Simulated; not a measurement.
# TiPd3: a fit and a missing row

TiPd3, Pm-3m, a = 3.893 Å. The structure is a COD entry; whether it is the stable form wasn't checked. The program: r2SCAN, PAW, 500 eV, Γ-centred 12×12×12 mesh on 4 atoms, Gaussian smearing 0.10 eV; no spin polarisation. Symmetry fixes shape and atoms, so the cell is only scaled; pressure is positive in compression.

| V (Å³/atom) | P (GPa) |
| --- | --- |
| 13.864 | 14.32 |
| 14.306 | 6.51 |
| 14.749 | 0.00 |
| 15.191 | ? |
| 15.634 | -9.95 |

Take V0 = 14.749 Å³/atom, fit the third-order Birch–Murnaghan form to the other rows, and predict the missing pressure.

With the Eulerian strain f = ½[(V0/V)^(2/3) − 1] and y = P/[3f(1 + 2f)^(5/2)], the form is the line y = B0 + 1.5 B0 (B0′ − 4) f. Rows (f, y): 0.02106, 204.4; 0.01027, 200.8; -0.01905, 191.9. Means f = 0.004093, y = 199.03; Σ(Δf)² = 0.0008616, ΣΔfΔy = 0.2671; the slope is their ratio. y = 197.8 + 309.9 f GPa, so B0 = 197.8 GPa and B0′ = 4 + 2 × (309.9)/(3 × 197.8) = 5.04. At V = 15.191, f = -0.00975, y = 194.78 and P = -5.42 GPa. The run gave -5.43 GPa, so the fit is 0.01 GPa too high, within twice the rms miss on the fitted rows (0.006 GPa).

Cost: 5 runs of about 2.9 core-minutes in all, on Intel Xeon Platinum 8259CL (Skylake/Cascade Lake) (shared hosts).